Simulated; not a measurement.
# GaAgSe2 (I-42d): projected density of states with r2SCAN+rVV10

Aim: the projected density of states of GaAgSe2 with r2SCAN+rVV10.

All numbers are computed with an electronic-structure code; they aren't measurements. Logs are shortened: lines on timing, memory, paths and dates and some standing lists are left out, and cuts for length are marked.

## 1. The undisturbed crystal

The structure is tetragonal, space group I-42d (No. 122). The conventional cell has a = 5.992 Å, b = 5.992 Å, c = 10.883 Å, α = 90.00°, β = 90.00°, γ = 90.00°. Around Ag (site symmetry -4) lie 4 Se at 2.66 Å. Se (site symmetry 2) is surrounded by 2 Ga at 2.39 Å and 2 Ag at 2.66 Å. Ga (site symmetry -4) is surrounded by 4 Se at 2.39 Å.

## 2. Projected density of states, r2SCAN+rVV10 (cell strained at random at fixed volume)

input.yaml reads:

```yaml
crystal:
  lattice:
    - [-2.960712, 3.039165, 5.41192]
    - [3.14093, -2.953206, 5.463818]
    - [2.909286, 2.90178, -5.364592]
  atoms:
    - { symbol: Ag, position: [0.75, 0.25, 0.5] }
    - { symbol: Ag, position: [0.0, 0.0, 0.0] }
    - { symbol: Se, position: [0.1633, 0.625, 0.0383] }
    - { symbol: Se, position: [0.875, 0.8367, 0.4617] }
    - { symbol: Se, position: [0.5867, 0.125, 0.9617] }
    - { symbol: Se, position: [0.375, 0.4133, 0.5383] }
    - { symbol: Ga, position: [0.25, 0.75, 0.5] }
    - { symbol: Ga, position: [0.5, 0.5, 0.0] }
hamiltonian:
  xc: r2scan
  pseudopotentials: { kind: paw, core: small }
  dispersion: rvv10
kpoints:
  mp_grid: { grid: [4, 4, 5] }
scf:
  occupations: { method: fermi_dirac, width: 0.1 }
  n_extra_bands: 20
output:
  forces: true
  stress: true
  eigenvalues: true
  dos: { projected: true, de: 0.05, nscf_kmesh: { grid: [6, 6, 8] } }
```

Potentials or basis: built-in PAW.

Command:

```
dft run input.yaml --threads 4 --pin off --max-ram 10240MiB --backend cpu --events-out ev --progress --plain --runs-dir out
```

Standard output:

```text
Warning: of Ag, Ga the run reads no dataset of the core that `hamiltonian.pseudopotentials.core` asks for: this build lists none beside the file that it uses, or the input names that file
Warning: RAYON_NUM_THREADS=4 ignored (pool sized by the plan → 4); use --threads N
scf.n_extra_bands = 20 over 64 filled bands (N_el = 128.0): the run solves 84 bands
Engine: dft, aarch64-unknown-linux-gnu
Pseudopotentials: kind: paw
Pseudopotential: Ag, paw, valence charge 19, recommended cutoff 500 eV (meta_gga), Ag.paw
Pseudopotential: Se, paw, valence charge 16, recommended cutoff 500 eV (meta_gga), Se.paw
Pseudopotential: Ga, paw, valence charge 13, recommended cutoff 500 eV (meta_gga), Ga.paw
Functional definition: r2SCAN+rVV10
  parameter k0 = 0.174
  parameter k1 = 0.065
  parameter a1 = 4.9479
  exchange = r2scan_x(k0 = k0, k1 = k1, a1 = a1)
  correlation = r2scan_c + rvv10(11.95, 0.0093)
Crystal: 8 atoms, lattice volume = 195.379 Å³
Basis set: ecut = 500 eV, 4955 PW (Γ), exchange–correlation on 240×240×240 points (64 copies of the dense FFT grid, shifted against one another)
Bands: 84, of which v1, the nominal top of the filled ones, is band 64 counted from 1 (63 counted from 0)
Symmetry: 1 space group operations
Space group: P1 (ITA 1), of the structure as read, at distance tolerance 5.8e-5 Å
k-points: 42 of 80 (time reversal used)
Non-local potential: Ag, projectors of the file, l = 0: 3, l = 1: 2, l = 2: 2, l = 3: 1
Non-local potential: Se, projectors of the file, l = 0: 2, l = 1: 2, l = 2: 3, l = 3: 1
Non-local potential: Ga, projectors of the file, l = 0: 2, l = 1: 2, l = 2: 3, l = 3: 1
PAW form: soft (Blöchl's): semilocal exchange-correlation on the pseudo side does not see the compensation charge
rVV10 density: all electrons in the spheres
PAW frozen core: Ag, regenerated for the run's functional (the file was generated under x = pbe(κ = 0.804, μ = 0.2195149727645171), c = pbe(β = 0.06672455060314922))
PAW frozen core: Se, regenerated for the run's functional (the file was generated under x = pbe(κ = 0.804, μ = 0.2195149727645171), c = pbe(β = 0.06672455060314922))
PAW frozen core: Ga, regenerated for the run's functional (the file was generated under x = pbe(κ = 0.804, μ = 0.2195149727645171), c = pbe(β = 0.06672455060314922))
PAW one-centre angular grid: Ag, 590 points (default); XC on 160 Gauss nodes
PAW one-centre angular grid: Se, 590 points (default); XC on 160 Gauss nodes
PAW one-centre angular grid: Ga, 590 points (default); XC on 160 Gauss nodes
Initial density: superposition of atomic densities (neutral atoms: chi_scale 0, normalization atom), corrected by the library's trained network
Initial wavefunctions: pseudopotential atomic-orbital guess
Functional: x = r2scan, c = r2scan + rvv10(b = 11.95, C = 0.0093); τ floored in thin density (d = 2e-4 eV/Å³)
SCF iter   1: F=—  HF=-44693.872239 eV  |F-HF|=—  |Δ(HF+E_count)|=         —  Δρ=6.89e-3  dr2=4.91e-2  dr2_τ=2.25e-2  ethr=1.77e-3  ⟨swp⟩=5.0  Hψ=11710  notcnv=0  defer=260
preconditioner: auto → Resta (q_TF=auto, 2.543 Å⁻¹)  ε∞=3.4  [insulator: Δε(μ)=0.959 eV  Ē_g=14.695 eV  σ=0.100 eV  W_gap=0.98  n_scr=60 (ndim 8)  ℏωp=22.5 eV  f_vac=0.139  D(μ)=0.01/eV (n_scr^D=0)  ε∞_Penn≈3.4]
SCF iter   2: F=—  HF=-44693.906012 eV  |F-HF|=—  |Δ(HF+E_count)|=   3.38e-2  Δρ=2.95e-3  dr2=8.11e-3  dr2_τ=1.19e-3  ethr=3.84e-5  ⟨swp⟩=2.0  Hψ=5923  notcnv=0  defer=503
SCF iter   3: F=—  HF=-44693.908078 eV  |F-HF|=—  |Δ(HF+E_count)|=   2.07e-3  Δρ=1.64e-3  dr2=2.34e-3  dr2_τ=1.23e-4  ethr=6.33e-6  ⟨swp⟩=2.0  Hψ=3520  notcnv=0  defer=503
SCF iter   4: F=—  HF=-44693.908785 eV  |F-HF|=—  |Δ(HF+E_count)|=   7.07e-4  Δρ=2.37e-4  dr2=1.06e-4  dr2_τ=5.32e-6  ethr=1.83e-6  ⟨swp⟩=2.0  Hψ=4316  notcnv=0  defer=503
SCF iter   5: F=—  HF=-44693.908793 eV  |F-HF|=—  |Δ(HF+E_count)|=   8.21e-6  Δρ=9.39e-5  dr2=2.19e-5  dr2_τ=7.94e-7  ethr=8.25e-8  ⟨swp⟩=2.0  Hψ=5685  notcnv=0  defer=503
SCF iter   6: F=—  HF=-44693.908710 eV  |F-HF|=—  |Δ(HF+E_count)|=   8.32e-5  Δρ=3.38e-5  dr2=2.33e-6  dr2_τ=9.59e-8  ethr=1.71e-8  ⟨swp⟩=2.0  Hψ=4021  notcnv=0  defer=503
SCF iter   7: F=—  HF=-44693.908711 eV  |F-HF|=—  |Δ(HF+E_count)|=   6.69e-7  Δρ=7.73e-6  dr2=1.91e-7  dr2_τ=6.03e-9  ethr=1.82e-9  ⟨swp⟩=2.0  Hψ=5634  notcnv=0  defer=503
SCF iter   8: F=-44693.908711 eV  HF=-44693.908711 eV  |F-HF|=7.06e-9  |Δ(HF+E_count)|=   5.89e-9  Δρ=3.32e-6  dr2=2.16e-8  dr2_τ=8.07e-10  ethr=7.81e-11  ⟨swp⟩=10.5  Hψ=18133  notcnv=0
SCF 1 converged in 8 iterations: F = -44693.908711 eV  dr2 = 2.16e-8
NSCF: frozen V_eff on 148 k-points
SCF converged after 8 iterations
Free energy (F): -44693.908711 eV
Harris-Foulkes:  -44693.908711 eV  (|F-HF|=7.06e-9)
Internal energy: -44693.908087 eV  (E = F + TS)
E sigma→0 (E₀):  -44693.908399 eV
Entropy (-TS):   -0.000624 eV (-0.078 meV/atom)
Fermi energy:    8.285737 eV
--- Per-component energies (eV) ---
  E_band       = -2531.873719
  E_kinetic    = 1762.350251
  E_local      = -20496.348711  (includes V_loc(G=0)·N_el)
  E_nonlocal   = -1356.935336
  E_hartree    = 9722.459417
  E_xc         = -860.788664
  E_vxc        = -1060.799454  (∫ρ·V_xc dr)
  E_paw        = -19560.606779  (= ΣΔE_a)
  E_vpaw       = -889.740613  (= ΣTr[D̂ρ^β])
  E_aug_tail   = -0.000735  (compensation charges beyond the density's cutoff)
  E_vtau       = 64.677649  (kinetic-family band-sum trace: ∫τ·v_τ [+ j·A + Jᵃ·Aᵃ] dr)
  E_ewald      = -13894.653686
  E_core_change = -9.383842  (= ΣΔE_core)
  E_smearing   = -0.000624  (= −TS)
  E_closure    = -0.000000  (closes the sum)
  Σ components = -44693.908711   (vs F -44693.908711, Δ=0.00e0)
--- Forces (eV/Å), atoms counted from 1 ---
  atom   1  Ag     0.06316045     0.16456734    -0.06467682
  atom   2  Ag     0.11139558     0.13344066    -0.04832014
  atom   3  Se    -0.23131701    -0.64439816     0.19017423
  atom   4  Se     0.23080925    -0.15100736     0.01398019
  atom   5  Se    -0.04696738     0.14240603     0.06882698
  atom   6  Se    -0.51233090    -0.34492840     0.24699843
  atom   7  Ga     0.27380805     0.30496603    -0.17938402
  atom   8  Ga     0.11143884     0.39494570    -0.22759412
  max |Σ_I F_I| component: 8.17e-6 eV/Å
--- Stress (GPa, compression-positive) ---
        0.395732       0.987721      -1.949218
        0.987721       0.920567      -1.011953
       -1.949218      -1.011953       0.507594
  P = ⅓ Tr σ = 0.6080 GPa (6.080 kbar)
--- Band table (eV; the first three rows and the last of 42) ---
  k-point 0: bands = ["-85.3182", "-85.3179", "-47.9867", "-47.9858", "-47.9659", "-47.9651", "-47.9584", "-47.9571", "-40.4638", "-40.4616", "-40.4536", "-40.4520", "-40.4314", "-40.4294", "-40.4131", "-40.4087", "-40.4026", "-40.3891", "-40.3671", "-40.3639", "-40.3545", "-40.3533", "-40.3517", "-40.3424", "-40.3302", "-40.3188", "-40.3103", "-40.3001", "-7.8976", "-7.8720", "-7.8384", "-7.6931", "-7.6752", "-7.6699", "-7.6105", "-7.6033", "-7.5990", "-7.5869", "-6.6463", "-5.0815", "-5.0787", "-5.0128", "0.0848", "2.4161", "3.1423", "3.2213", "3.4395", "3.4498", "3.7345", "3.8507", "3.8823", "4.0715", "4.3972", "4.4465", "4.5589", "4.6565", "5.1255", "5.2506", "5.7501", "5.8185", "5.9540", "7.3975", "7.4781", "7.7223", "8.6839", "10.4614", "11.0958", "12.4673", "12.5863", "12.7538", "13.2457", "13.4188", "13.6209", "13.7873", "15.7727", "15.9524", "16.0552", "16.6979", "17.2198", "18.3936", "18.4313", "18.6413", "18.7660", "19.0688"]
  k-point 1: bands = ["-85.3182", "-85.3179", "-47.9867", "-47.9859", "-47.9659", "-47.9651", "-47.9584", "-47.9571", "-40.4638", "-40.4616", "-40.4536", "-40.4520", "-40.4314", "-40.4294", "-40.4131", "-40.4087", "-40.4026", "-40.3891", "-40.3671", "-40.3639", "-40.3545", "-40.3533", "-40.3517", "-40.3424", "-40.3302", "-40.3188", "-40.3103", "-40.3001", "-7.8940", "-7.8750", "-7.8331", "-7.7058", "-7.6857", "-7.6762", "-7.6087", "-7.6022", "-7.5989", "-7.5881", "-6.4642", "-5.2452", "-5.1421", "-5.0312", "0.2827", "1.9763", "3.0606", "3.2224", "3.3297", "3.5950", "3.8637", "4.0190", "4.1103", "4.2959", "4.3182", "4.4955", "4.6114", "4.9033", "4.9505", "5.0474", "5.5940", "6.1172", "6.2771", "6.3698", "7.2664", "7.3089", "9.8693", "10.8010", "11.7802", "11.9887", "12.4253", "13.0264", "13.4336", "13.6518", "13.7347", "14.1693", "15.2546", "15.3822", "16.0430", "16.3138", "16.9607", "17.1013", "17.4642", "17.8223", "18.0008", "18.5514"]
  k-point 2: bands = ["-85.3182", "-85.3179", "-47.9865", "-47.9861", "-47.9659", "-47.9651", "-47.9584", "-47.9571", "-40.4638", "-40.4616", "-40.4536", "-40.4520", "-40.4314", "-40.4294", "-40.4131", "-40.4087", "-40.4026", "-40.3891", "-40.3671", "-40.3639", "-40.3545", "-40.3533", "-40.3517", "-40.3424", "-40.3302", "-40.3188", "-40.3103", "-40.3001", "-7.8911", "-7.8770", "-7.8091", "-7.7589", "-7.6857", "-7.6791", "-7.6052", "-7.6022", "-7.5963", "-7.5916", "-6.0407", "-5.5979", "-5.2031", "-5.1275", "0.7530", "1.3403", "2.9409", "3.1630", "3.4827", "3.6988", "3.8242", "3.9708", "4.0155", "4.1181", "4.2434", "4.3607", "4.6894", "4.8198", "5.1001", "5.2775", "6.1386", "6.3549", "6.5075", "6.7564", "7.1476", "7.2034", "10.1161", "10.3615", "11.5326", "11.5576", "13.0340", "13.1781", "13.4287", "13.8402", "14.0165", "14.2023", "14.5049", "15.5157", "15.7282", "15.8935", "16.1151", "16.2014", "16.9127", "17.8609", "18.1250", "18.6914"]
  k-point 41: bands = ["-85.3182", "-85.3179", "-47.9865", "-47.9861", "-47.9659", "-47.9651", "-47.9584", "-47.9571", "-40.4638", "-40.4616", "-40.4536", "-40.4520", "-40.4314", "-40.4294", "-40.4131", "-40.4087", "-40.4026", "-40.3891", "-40.3671", "-40.3639", "-40.3545", "-40.3533", "-40.3517", "-40.3424", "-40.3302", "-40.3188", "-40.3103", "-40.3001", "-7.8876", "-7.8698", "-7.8044", "-7.7867", "-7.6707", "-7.6664", "-7.6107", "-7.6077", "-7.5923", "-7.5902", "-5.9197", "-5.8761", "-5.1373", "-5.0994", "1.1170", "1.1742", "3.3546", "3.3882", "3.7073", "3.7478", "3.7603", "3.8026", "4.2091", "4.2784", "4.2919", "4.3468", "4.6777", "4.7307", "4.9280", "4.9749", "5.9878", "6.0841", "6.4584", "6.5046", "6.9080", "6.9260", "10.5160", "10.7455", "11.0823", "11.2350", "11.7386", "11.8183", "12.7684", "12.9015", "14.8238", "15.0131", "15.1380", "15.2631", "16.5292", "16.6707", "17.0970", "17.2442", "17.9537", "18.0229", "18.7462", "18.8859"]
```

Wall time 3.1 min (4 threads of Arm Neoverse V1, shared host); peak memory 2.5 GiB.

What came out:

```
Free energy            : -44693.9087 eV
Pressure               : 0.6 GPa
Largest force          : 0.711 eV/Å
Band gap on the k mesh : 0.96 eV, direct
```

Forces in eV/Å, atoms in the order of the input:
```
Ag   0.063  0.165 -0.065
Ag   0.111  0.133 -0.048
Se  -0.231 -0.644  0.190
Se   0.231 -0.151  0.014
Se  -0.047  0.142  0.069
Se  -0.512 -0.345  0.247
Ga   0.274  0.305 -0.179
Ga   0.111  0.395 -0.228
```

Levels at points of the mesh, in eV from the valence-band top:
| k point | band 62 | band 63 | band 64 | band 65 | band 66 | band 67 |
| --- | --- | --- | --- | --- | --- | --- |
| (0.00, 0.00, 0.00) | -0.32 | -0.24 | 0.00 | 0.96 | 2.74 | 3.37 |
| (0.00, -0.50, 0.00) | -1.52 | -0.80 | -0.38 | 3.01 | 3.10 | 4.27 |
| (-0.50, 0.00, 0.00) | -1.47 | -0.78 | -0.36 | 2.90 | 3.32 | 4.24 |
| (-0.50, -0.50, 0.00) | -0.82 | -0.60 | -0.42 | 2.05 | 2.35 | 3.90 |

States per cell in windows of 0.5 eV (zero at the valence-band top; states under -8 eV left out):
```csv
from (eV),total,Se 4p,Ag 4d,Ga 4p,Ag 5s,Ga 4s,Se 4s
-8.0,0.01,0.00,0.00,0.00,0.00,0.00,0.00
-7.5,0.92,0.45,0.02,0.02,0.00,0.40,0.03
-7.0,1.07,0.52,0.03,0.04,0.00,0.41,0.06
-6.5,1.24,0.60,0.09,0.06,0.01,0.37,0.09
-6.0,0.71,0.35,0.06,0.03,0.03,0.19,0.05
-5.5,0.04,0.02,0.00,0.00,0.00,0.01,0.00
-5.0,1.97,1.04,0.46,0.34,0.09,0.01,0.01
-4.5,4.59,2.14,1.79,0.46,0.13,0.02,0.02
-4.0,8.04,2.68,4.80,0.30,0.17,0.03,0.02
-3.5,6.05,1.69,3.86,0.26,0.15,0.03,0.02
-3.0,5.50,1.01,3.99,0.29,0.12,0.04,0.03
-2.5,2.70,1.04,1.26,0.22,0.09,0.02,0.04
-2.0,3.18,1.57,1.20,0.16,0.03,0.04,0.10
-1.5,3.45,2.06,1.03,0.14,0.03,0.02,0.08
-1.0,2.51,1.66,0.65,0.07,0.02,0.01,0.04
-0.5,2.03,1.42,0.50,0.04,0.01,0.01,0.01
0.0,0.00,0.00,0.00,0.00,0.00,0.00,0.00
0.5,0.00,0.00,0.00,0.00,0.00,0.00,0.00
1.0,0.01,0.00,0.00,0.00,0.00,0.00,0.00
1.5,0.07,0.02,0.00,0.00,0.02,0.02,0.01
2.0,0.63,0.19,0.01,0.07,0.07,0.19,0.07
2.5,1.66,0.54,0.02,0.23,0.08,0.52,0.14
3.0,1.60,0.42,0.02,0.41,0.06,0.35,0.11
3.5,2.16,0.33,0.02,0.75,0.40,0.13,0.21
4.0,2.10,0.36,0.01,0.66,0.41,0.11,0.17
4.5,1.87,0.33,0.01,0.59,0.38,0.06,0.08
5.0,2.26,0.39,0.01,0.68,0.35,0.06,0.05
5.5,2.17,0.35,0.01,0.60,0.29,0.04,0.03
6.0,3.27,0.53,0.01,0.88,0.25,0.08,0.04
6.5,2.57,0.30,0.01,0.55,0.10,0.04,0.03
7.0,2.39,0.24,0.01,0.44,0.09,0.03,0.03
7.5,2.70,0.24,0.01,0.44,0.08,0.04,0.04
```

Caveat: odd divisions of the mesh miss points on the zone boundary, where band edges often lie, so the gap on the mesh can be too wide; the PAW data sets come from PBE, with cores solved anew for the run's functional, which leaves a small shift of forces and pressure.
